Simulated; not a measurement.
# NaNiO2 (C2/m): reference runs

Aim: a first look at NaNiO2 with PBEsol, on the cell as given and on a disturbed one.

Program: an electronic-structure code. These are calculated values, not measurements. Logs are shortened: lines on timing, memory, paths and dates and some standing lists are left out, and cuts for length are marked.

### Step 1. The crystal as given

It takes space group C2/m (No. 12, monoclinic). The conventional cell has a = 5.330 Å, b = 2.860 Å, c = 5.590 Å, α = 90.00°, β = 110.50°, γ = 90.00°. Ni (site symmetry 2/m) has 6 O at 1.95 to 2.17 Å as nearest neighbours. Na (site symmetry 2/m) is surrounded by 6 O at 2.29 to 2.34 Å. Around O (site symmetry m) lie 3 Ni at 1.95 to 2.17 Å.

### Step 2. Single point, PBEsol, collinear spin, ferromagnetic start

File input.yaml:

```yaml
crystal:
  lattice:
    - [2.665, -1.43, 0.0]
    - [2.665, 1.43, 0.0]
    - [-1.9576592612, 0.0, 5.2359975379]
  atoms:
    - { symbol: Ni, position: [0.0, 0.0, 0.0], spin: 1.0 }
    - { symbol: Na, position: [0.5, 0.5, 0.5] }
    - { symbol: O, position: [0.722, 0.722, 0.205] }
    - { symbol: O, position: [0.278, 0.278, 0.795] }
hamiltonian:
  xc: pbesol
  pseudopotentials: { kind: paw }
magnetization:
  spin_polarized: true
kpoints:
  mp_grid: { grid: [11, 11, 5] }
scf:
  occupations: { method: fermi_dirac, width: 0.05 }
output:
  forces: true
  stress: true
  eigenvalues: true
```

Potentials or basis: built-in PAW.

Command:

```bash
$ dft run input.yaml --threads 2 --pin off --max-ram 5632MiB --backend cpu --events-out ev --progress --plain --runs-dir out
```

Standard output:

```text
Warning: RAYON_NUM_THREADS=2 ignored (pool sized by the plan → 2); use --threads N
Engine: dft, x86_64-unknown-linux-gnu
Pseudopotentials: kind: paw
Pseudopotential: Ni, paw, valence charge 18, recommended cutoff 420 eV (normal), Ni.paw
Pseudopotential: Na, paw, valence charge 9, recommended cutoff 420 eV (normal), Na.paw
Pseudopotential: O, paw, valence charge 6, recommended cutoff 420 eV (normal), O.paw
Functional definition: PBEsol
  exchange = pbesol_x
  correlation = pbesol_c
Crystal: 4 atoms, lattice volume = 39.908 Å³
Basis set: ecut = 420 eV, 775 PW (Γ), exchange–correlation on 48×48×80 points (8 copies of the dense FFT grid, shifted against one another)
Bands: 24, of which v1, the nominal top of the filled ones, is band 20 counted from 1 (19 counted from 0)
Symmetry: 4 space group operations
Space group: C2/m (ITA 12), of the structure as read, at distance tolerance 3.4e-5 Å
Magnetic group: BNS 12.58 (UNI 65), of the structure as read, at distance tolerance 3.4e-5 Å
k-points: 168 of 605
Non-local potential: Ni, projectors of the file, l = 0: 3, l = 1: 2, l = 2: 3, l = 3: 1
Non-local potential: Na, projectors of the file, l = 0: 3, l = 1: 2, l = 2: 1
Non-local potential: O, projectors of the file, l = 0: 2, l = 1: 2, l = 2: 1
PAW form: soft (Blöchl's): semilocal exchange-correlation on the pseudo side does not see the compensation charge
PAW frozen core: Ni, regenerated for the run's functional, and the local potential with it (the file was generated under x = pbe(κ = 0.804, μ = 0.2195149727645171), c = pbe(β = 0.06672455060314922))
PAW frozen core: Na, regenerated for the run's functional, and the local potential with it (the file was generated under x = pbe(κ = 0.804, μ = 0.2195149727645171), c = pbe(β = 0.06672455060314922))
PAW frozen core: O, regenerated for the run's functional, and the local potential with it (the file was generated under x = pbe(κ = 0.804, μ = 0.2195149727645171), c = pbe(β = 0.06672455060314922))
PAW one-centre angular grid: Ni, 590 points (default); XC on 64 Gauss nodes
PAW one-centre angular grid: Na, 110 points (default); XC on 64 Gauss nodes
PAW one-centre angular grid: O, 110 points (default); XC on 64 Gauss nodes
Initial density: superposition of atomic densities (chi_scale 0.1, normalization cell, long waves kept (reshape's long-wave potential 0.10 eV rms))
Starting moments: Σ|m| = 1 μB on 1 of 4 sites
Initial wavefunctions: pseudopotential atomic-orbital guess
Functional: x = pbesol(κ = 0.804, μ = 0.12345679012345678), c = pbesol(β = 0.046)
SCF iter   1: F=—  HF=-8401.991376 eV  |F-HF|=—  |Δ(HF+E_count)|=         —  Δρ=1.11e-1 (↑7.03e-2 ↓1.11e-1)  dr2=7.79e0  dr2_m=3.53e-1  M=0.793 μB ∫|m|=0.796 μB  β_m=0.30  ethr=3.10e-3  ⟨swp⟩=5.5  Hψ=31086  notcnv=0
Mixer restart at iter 1: flushing history
preconditioner: auto → Kerker (q_TF=auto, 2.718 Å⁻¹)  [metal: Δε(μ)=0.006 eV  Ē_g=15.597 eV  σ=0.050 eV  W_gap=0.03  n_scr=16 (ndim 8)  ℏωp=31.7 eV  f_vac=0.000  D(μ)=1.77/eV (n_scr^D=18)]
spin=Collinear: Kerker preconditioning applied to the charge; magnetization (m = ρ↑ − ρ↓) channel mixes plain (no charge-response kernel on spin).
SCF iter   2: F=—  HF=-8402.069866 eV  |F-HF|=—  |Δ(HF+E_count)|=   7.85e-2  Δρ=4.61e-2 (↑4.00e-2 ↓4.61e-2)  dr2=1.25e0  dr2_m=1.56e-1  M=0.993 μB ∫|m|=0.999 μB  β_m=0.36  ethr=3.10e-3  ⟨swp⟩=2.8  Hψ=18971  notcnv=0
SCF iter   3: F=—  HF=-8401.985957 eV  |F-HF|=—  |Δ(HF+E_count)|=   8.39e-2  Δρ=2.78e-2 (↑2.41e-2 ↓2.78e-2)  dr2=6.03e-1  dr2_m=5.48e-2  M=0.998 μB ∫|m|=1.009 μB  β_m=0.52  ethr=3.10e-3  ⟨swp⟩=2.0  Hψ=11354  notcnv=0
SCF iter   4: F=—  HF=-8401.981645 eV  |F-HF|=—  |Δ(HF+E_count)|=   4.31e-3  Δρ=7.92e-3 (↑7.92e-3 ↓6.46e-3)  dr2=1.07e-1  dr2_m=6.60e-4  M=1.000 μB ∫|m|=1.025 μB  β_m=0.64  ethr=1.54e-3  ⟨swp⟩=2.3  Hψ=14271  notcnv=0
SCF iter   5: F=—  HF=-8401.961151 eV  |F-HF|=—  |Δ(HF+E_count)|=         —  Δρ=2.89e-3 (↑2.82e-3 ↓2.89e-3)  dr2=3.03e-2  dr2_m=1.32e-4  M=1.000 μB ∫|m|=1.028 μB  β_m=0.64  ethr=2.75e-4  ⟨swp⟩=2.1  Hψ=11604  notcnv=0
Mixer restart at iter 5: flushing history
SCF iter   6: F=—  HF=-8401.957486 eV  |F-HF|=—  |Δ(HF+E_count)|=   3.67e-3  Δρ=1.88e-3 (↑1.76e-3 ↓1.88e-3)  dr2=1.58e-2  dr2_m=6.33e-5  M=1.000 μB ∫|m|=1.028 μB  β_m=0.79  ethr=7.76e-5  ⟨swp⟩=1.9  Hψ=8598  notcnv=0
SCF iter   7: F=—  HF=-8401.953915 eV  |F-HF|=—  |Δ(HF+E_count)|=   3.57e-3  Δρ=1.18e-3 (↑1.18e-3 ↓8.59e-4)  dr2=3.06e-3  dr2_m=1.78e-5  M=1.000 μB ∫|m|=1.029 μB  β_m=0.79  ethr=4.06e-5  ⟨swp⟩=2.1  Hψ=12541  notcnv=0
SCF iter   8: F=—  HF=-8401.953392 eV  |F-HF|=—  |Δ(HF+E_count)|=   5.23e-4  Δρ=1.67e-3 (↑1.25e-3 ↓1.67e-3)  dr2=2.02e-3  dr2_m=2.31e-5  M=1.000 μB ∫|m|=1.029 μB  β_m=0.69  ethr=7.85e-6  ⟨swp⟩=2.0  Hψ=15491  notcnv=0
SCF iter   9: F=—  HF=-8401.952955 eV  |F-HF|=—  |Δ(HF+E_count)|=   4.37e-4  Δρ=3.28e-4 (↑2.77e-4 ↓3.28e-4)  dr2=1.56e-4  dr2_m=2.01e-6  M=1.000 μB ∫|m|=1.030 μB  β_m=0.68  ethr=5.17e-6  ⟨swp⟩=2.1  Hψ=12947  notcnv=0
SCF iter  10: F=—  HF=-8401.952979 eV  |F-HF|=—  |Δ(HF+E_count)|=   2.40e-5  Δρ=3.01e-4 (↑2.07e-4 ↓3.01e-4)  dr2=1.03e-4  dr2_m=1.84e-6  M=1.000 μB ∫|m|=1.030 μB  β_m=0.84  ethr=4.01e-7  ⟨swp⟩=1.0  Hψ=8248  notcnv=0
SCF iter  11: F=—  HF=-8401.952988 eV  |F-HF|=—  |Δ(HF+E_count)|=   9.68e-6  Δρ=4.17e-5 (↑4.17e-5 ↓3.85e-5)  dr2=4.32e-6  dr2_m=1.41e-8  M=1.000 μB ∫|m|=1.030 μB  β_m=0.91  ethr=2.65e-7  ⟨swp⟩=2.0  Hψ=10715  notcnv=0
SCF iter  12: F=—  HF=-8401.952996 eV  |F-HF|=—  |Δ(HF+E_count)|=   7.90e-6  Δρ=3.26e-5 (↑1.89e-5 ↓3.26e-5)  dr2=7.36e-7  dr2_m=3.71e-8  M=1.000 μB ∫|m|=1.030 μB  β_m=0.95  ethr=1.11e-8  ⟨swp⟩=2.0  Hψ=11041  notcnv=0
SCF iter  13: F=—  HF=-8401.952997 eV  |F-HF|=—  |Δ(HF+E_count)|=   3.57e-7  Δρ=9.02e-6 (↑4.35e-6 ↓9.02e-6)  dr2=5.89e-8  dr2_m=3.91e-9  M=1.000 μB ∫|m|=1.030 μB  β_m=0.98  ethr=1.89e-9  ⟨swp⟩=2.0  Hψ=11304  notcnv=0
SCF iter  14: F=-8401.952997 eV  HF=-8401.952997 eV  |F-HF|=2.18e-9  |Δ(HF+E_count)|=   7.71e-9  Δρ=1.82e-6 (↑1.50e-6 ↓1.82e-6)  dr2=3.38e-9  dr2_m=4.21e-11  M=1.000 μB ∫|m|=1.030 μB  ethr=1.51e-10  ⟨swp⟩=2.1  Hψ=25801  notcnv=0
SCF 1 converged in 14 iterations: F = -8401.952997 eV  dr2 = 3.38e-9
SCF converged after 14 iterations
Magnetization: 0.9998 μB (19.9999 up, 19.0001 down)
Absolute magnetization: 1.0291 μB (∫|ρ↑−ρ↓|, with the PAW one-centre terms)
Spin contamination: 0.0089 ħ² per cell (⟨S²⟩ above its minimum at these occupations)
Per-site moments (μB) at R_I (Å): [(0.7181683558940813, 0.8050065616171704), (0.004409522101212686, 0.9450105394913982), (0.1146603262157658, 0.8050065616171704), (0.11466032621576593, 0.8050065616171705)]
Free energy (F): -8401.952997 eV
Harris-Foulkes:  -8401.952997 eV  (|F-HF|=2.18e-9)
Internal energy: -8401.945026 eV  (E = F + TS)
E sigma→0 (E₀):  -8401.949011 eV
Entropy (-TS):   -0.007971 eV (-1.993 meV/atom)
Fermi energy:    9.543700 eV
--- Per-component energies (eV) ---
  E_band       = -588.593691
  E_kinetic    = 745.185813
  E_local      = -6195.409559  (includes V_loc(G=0)·N_el)
  E_nonlocal   = 847.935974
  E_hartree    = 2491.240001
  E_xc         = -267.229945
  E_vxc        = -344.238337  (∫ρ·V_xc dr)
  E_paw        = -2148.173844  (= ΣΔE_a)
  E_vpaw       = -624.549002  (= ΣTr[D̂ρ^β])
  E_aug_tail   = 0.005084  (compensation charges beyond the density's cutoff)
  E_ewald      = -3875.821109
  E_core_change = 0.322558  (= ΣΔE_core)
  E_smearing   = -0.007971  (= −TS)
  E_closure    = 0.000000  (closes the sum)
  Σ components = -8401.952997   (vs F -8401.952997, Δ=0.00e0)
--- Forces (eV/Å), atoms counted from 1 ---
  atom   1  Ni     0.00000000     0.00000000     0.00000000
  atom   2  Na     0.00000000     0.00000000     0.00000000
  atom   3  O     -0.30886862     0.00000000    -1.19335816
  atom   4  O      0.30886862     0.00000000     1.19335816
  max |Σ_I F_I| component: 2.22e-16 eV/Å
--- Stress (GPa, compression-positive) ---
       -4.718813       0.000000      -1.927047
        0.000000      -7.247154       0.000000
       -1.927038       0.000000      -8.333805
  P = ⅓ Tr σ = -6.7666 GPa (-67.666 kbar)
--- Band table (eV; the first three rows and the last of 336) ---
  k-point 0 ↑: bands = ["-94.5901", "-55.1950", "-55.1863", "-54.8886", "-40.7739", "-12.9798", "-12.7801", "-12.7672", "-9.6679", "-8.1471", "3.1296", "4.3344", "4.5417", "7.0610", "7.2992", "7.3884", "7.4978", "7.5950", "8.0043", "9.6342", "10.2911", "13.0777", "16.8591", "19.0298"]
  k-point 1 ↑: bands = ["-94.5901", "-55.1950", "-55.1863", "-54.8886", "-40.7739", "-12.9919", "-12.7801", "-12.7672", "-9.5794", "-8.2412", "3.3256", "4.3416", "4.5521", "6.8319", "7.0906", "7.3889", "7.4734", "7.5548", "8.0826", "9.6600", "10.3116", "13.5601", "16.6276", "18.9190"]
  k-point 2 ↑: bands = ["-94.5901", "-55.1950", "-55.1863", "-54.8886", "-40.7739", "-13.0110", "-12.7802", "-12.7672", "-9.4045", "-8.4250", "3.7280", "4.3534", "4.5739", "6.1470", "7.0819", "7.3897", "7.4343", "7.5062", "8.1279", "9.6981", "10.3440", "14.6630", "15.8403", "18.8045"]
  k-point 167 ↓: bands = ["-93.6542", "-54.4574", "-54.4552", "-53.6408", "-40.7449", "-13.0663", "-12.8289", "-12.8276", "-8.1927", "-8.1175", "3.3600", "4.2713", "4.9886", "5.4349", "6.3465", "6.4496", "8.1010", "8.3179", "8.5890", "10.3755", "10.6186", "18.0083", "18.8597", "19.5971"]
```

It took 6.5 s on 2 threads of Intel Xeon 6975P-C (Granite Rapids), shared host; peak memory 0.55 GiB.

What came out:

| Quantity | Value |
| --- | --- |
| Free energy | -8401.9530 eV |
| Pressure | -6.8 GPa |
| Largest force | 1.233 eV/Å |
| Band gap on the k mesh | none (metal or under the smearing width) |
| Net moment | 1.00 μB per cell |
| Absolute moment | 1.03 μB per cell |
| Site moments | Ni +0.72; Na +0.00; O +0.11 μB |

Forces on the atoms (eV/Å):
```
Ni   0.000  0.000  0.000
Na   0.000  0.000  0.000
O   -0.309  0.000 -1.193
O    0.309  0.000  1.193
```

Stress tensor (GPa, compression positive):
```
-4.72  0.00 -1.93
 0.00 -7.25  0.00
-1.93  0.00 -8.33
```

Caveat: the pressure holds a Pulay correction of +0.7 GPa for the finite cutoff; a cell with one magnetic atom can't hold antiferromagnetic order, which such compounds often take; semilocal functionals often make such compounds metallic where correlation or magnetic order opens a gap, which also shifts bond lengths; the PAW data sets come from PBE, with cores solved anew for the run's functional, which leaves a small shift of forces and pressure; forces of over 1 eV/Å show positions far from the minimum, so gaps and moduli don't describe the material at rest. With open d or f shells a metallic result of PBEsol can be an artefact of self-interaction; +U or a hybrid may open a gap.

### Step 3. Single point, PBEsol, collinear spin, ferromagnetic start (atoms moved at random, drawn with an rms of 0.05 Å)

File input.yaml:

```yaml
crystal:
  lattice:
    - [2.665, -1.43, 0.0]
    - [2.665, 1.43, 0.0]
    - [-1.9576592612, 0.0, 5.2359975379]
  atoms:
    - { symbol: Ni, position: [-0.003141, 0.00107, 0.001612], spin: 1.0 }
    - { symbol: Na, position: [0.501371, 0.496616, 0.496084] }
    - { symbol: O, position: [0.737707, 0.697651, 0.202274] }
    - { symbol: O, position: [0.280329, 0.294396, 0.799213] }
hamiltonian:
  xc: pbesol
  pseudopotentials: { kind: paw }
magnetization:
  spin_polarized: true
kpoints:
  mp_grid: { grid: [11, 11, 5] }
scf:
  occupations: { method: fermi_dirac, width: 0.05 }
output:
  forces: true
  stress: true
  eigenvalues: true
  write_density: true
  write_potential: true
  elf: true
  volumetric_format: npy
```

Potentials or basis: built-in PAW.

Command:

```bash
$ dft run input.yaml --threads 2 --pin off --max-ram 5632MiB --backend cpu --events-out ev --progress --plain --runs-dir out
```

Standard output:

```text
Warning: RAYON_NUM_THREADS=2 ignored (pool sized by the plan → 2); use --threads N
[... 8 set-up lines as earlier in the session ...]
Crystal: 4 atoms, lattice volume = 39.908 Å³
[... 64 lines left out ...]
  E_core_change = 0.322558  (= ΣΔE_core)
  E_smearing   = -0.005236  (= −TS)
  E_closure    = 0.000000  (closes the sum)
  Σ components = -8401.983438   (vs F -8401.983438, Δ=0.00e0)
--- Forces (eV/Å), atoms counted from 1 ---
  atom   1  Ni     0.14410731    -0.39953686    -0.10325562
  atom   2  Na     0.03126799    -0.04272272     0.15891678
  atom   3  O     -0.19428344     0.49605709    -0.83809600
  atom   4  O      0.01890855    -0.05379656     0.78244528
  max |Σ_I F_I| component: 1.04e-5 eV/Å
--- Stress (GPa, compression-positive) ---
       -2.785203      -0.076439      -1.035609
       -0.076439      -6.294088       1.135506
       -1.035612       1.135506      -6.358114
  P = ⅓ Tr σ = -5.1458 GPa (-51.458 kbar)
--- Band table (eV; the first three rows and the last of 606) ---
  k-point 0 ↑: bands = ["-94.5478", "-55.2030", "-55.1173", "-54.8269", "-40.8366", "-13.0285", "-12.8425", "-12.8317", "-9.7189", "-8.1326", "3.1043", "4.2036", "4.5397", "7.0548", "7.3243", "7.3707", "7.4979", "7.6815", "8.0954", "9.6820", "10.4949", "13.1081", "16.9137", "19.0145"]
  k-point 1 ↑: bands = ["-94.5478", "-55.2030", "-55.1173", "-54.8269", "-40.8366", "-13.0405", "-12.8426", "-12.8317", "-9.6345", "-8.2226", "3.2962", "4.2103", "4.5500", "6.8555", "7.0885", "7.3577", "7.4791", "7.6599", "8.1714", "9.7051", "10.5144", "13.5885", "16.6829", "18.8860"]
  k-point 2 ↑: bands = ["-94.5478", "-55.2030", "-55.1173", "-54.8269", "-40.8366", "-13.0595", "-12.8426", "-12.8318", "-9.4718", "-8.3946", "3.6854", "4.2214", "4.5730", "6.1843", "7.0695", "7.3480", "7.4519", "7.6260", "8.2184", "9.7392", "10.5453", "14.6845", "15.8983", "18.7442"]
  k-point 302 ↓: bands = ["-93.6252", "-54.5475", "-54.3587", "-53.5756", "-40.7991", "-13.1589", "-12.9137", "-12.8699", "-8.1334", "-7.9749", "3.1692", "4.3422", "5.2433", "5.4018", "5.8927", "6.7940", "7.9865", "8.2724", "8.6692", "10.4688", "10.6700", "17.5391", "19.1172", "19.3311"]
```

rho_z.tsv:

```text
# z_ang	rho[e/angstrom^3]	rho_spin[e/angstrom^3]
# format = dft-planar-average/11
# lattice	2.665000000	-1.430000000	0.000000000
# lattice	2.665000000	1.430000000	0.000000000
# lattice	-1.957659261	0.000000000	5.235997538
# sites	4
# site	28	-0.008674962	0.006021730	0.008440428
# site	11	1.688471918	-0.006799650	2.597494603
# site	8	3.429245501	-0.057280080	1.059106166
# site	8	-0.032944606	0.020115810	4.184677300
0.000000	3.274077e0	1.432232e-1
0.139750	2.915484e0	1.300790e-1
0.279500	2.067509e0	9.216247e-2
0.419250	1.320747e0	5.060342e-2
0.559000	9.189135e-1	2.587959e-2
0.698750	8.104322e-1	1.848268e-2
[... 32 lines left out ...]
5.310500	1.951758e0	8.644792e-2
5.450250	2.817837e0	1.262343e-1
```

v_z.tsv:

```text
# z_ang	v_es[eV]	v_tot_up[eV]	v_tot_dn[eV]
# format = dft-planar-average/11
# xc	pbesol
# density_cutoff_ev	1680
# datasets	Ni=:simpson_from_first_knot:soft:shift=-1124341	Na=:simpson_from_first_knot:soft:shift=-749619	O=:simpson_from_first_knot:soft:shift=-234619
# lattice	2.665000000	-1.430000000	0.000000000
# lattice	2.665000000	1.430000000	0.000000000
# lattice	-1.957659261	0.000000000	5.235997538
# sites	4
# site	28	-0.008674962	0.006021730	0.008440428
# site	11	1.688471918	-0.006799650	2.597494603
# site	8	3.429245501	-0.057280080	1.059106166
# site	8	-0.032944606	0.020115810	4.184677300
0.000000	-4.323608e0	-1.736795e1	-1.733844e1
0.139750	-3.934361e0	-1.696172e1	-1.691985e1
0.279500	-2.538909e0	-1.551845e1	-1.544470e1
0.419250	-7.412792e-1	-1.371716e1	-1.361820e1
0.559000	6.413617e-1	-1.236313e1	-1.226652e1
0.698750	1.842460e0	-1.116482e1	-1.109035e1
[... 32 lines left out ...]
5.310500	-2.260208e0	-1.519946e1	-1.511687e1
5.450250	-3.791406e0	-1.679365e1	-1.674569e1
```

Wall time 23 s (2 threads of Intel Xeon 6975P-C (Granite Rapids), shared host); peak memory 0.8 GiB.

What came out:

| Quantity | Value |
| --- | --- |
| Free energy | -8401.9834 eV |
| Pressure | -5.1 GPa |
| Largest force | 0.993 eV/Å |
| Band gap on the k mesh | none (metal or under the smearing width) |
| Net moment | 1.00 μB per cell |
| Absolute moment | 1.03 μB per cell |
| Site moments | Ni +0.70; Na +0.00; O +0.12 μB |

Forces on the atoms (eV/Å):
```
Ni   0.144 -0.400 -0.103
Na   0.031 -0.043  0.159
O   -0.194  0.496 -0.838
O    0.019 -0.054  0.782
```

Caveat: the pressure holds a Pulay correction of +0.7 GPa for the finite cutoff; a cell with one magnetic atom can't hold antiferromagnetic order, which such compounds often take; semilocal functionals often make such compounds metallic where correlation or magnetic order opens a gap, which also shifts bond lengths; the PAW data sets come from PBE, with cores solved anew for the run's functional, which leaves a small shift of forces and pressure.
